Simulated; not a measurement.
Telling polymorphs of SrHfO₃ apart by 17O

All values are calculated (DFT, r2SCAN, plane waves and PAW, scalar-relativistic, 500 eV cutoff), not measured. Q(17O) = -25.58 mb, I = 5/2. The cells come from the Materials Project (computed, not necessarily observed phases), with the atoms as given. Spin–orbit coupling is left out, which moves gradients at and beside heavy atoms (Hf) by some per cent and at some sites by far more.

Problem. Rank the structures by their largest 17O |C_Q|, smallest first.
A. Pnma, 20 atoms in the cell run; O sites: (1) 2 Hf at 2.07–2.08 Å, angle 159°; also 3 Sr at 2.56–2.88 Å. (2) 2 Hf at 2.07 Å, angle 158°; also 4 Sr at 2.54–3.24 Å.
B. Cmcm, 20 atoms in the cell run; O sites: (1) 2 Hf at 2.07 Å, angle 161°; also 4 Sr at 2.57–3.21 Å. (2) 2 Hf at 2.07 Å, angle 156°; also 3 Sr at 2.53–2.94 Å. (3) 2 Hf at 2.07 Å, angle 165°; also 4 Sr at 2.69–3.07 Å.

Solution. A (0.558 MHz), B (0.660 MHz).

Of two timed runs behind this (inputs of 20 atoms), the shorter needed 70 s of wall time and the longer 2 min, on one thread of Arm Neoverse V2 or Intel Xeon 6975P-C (Granite Rapids). The hosts were shared, and the program was a development build.
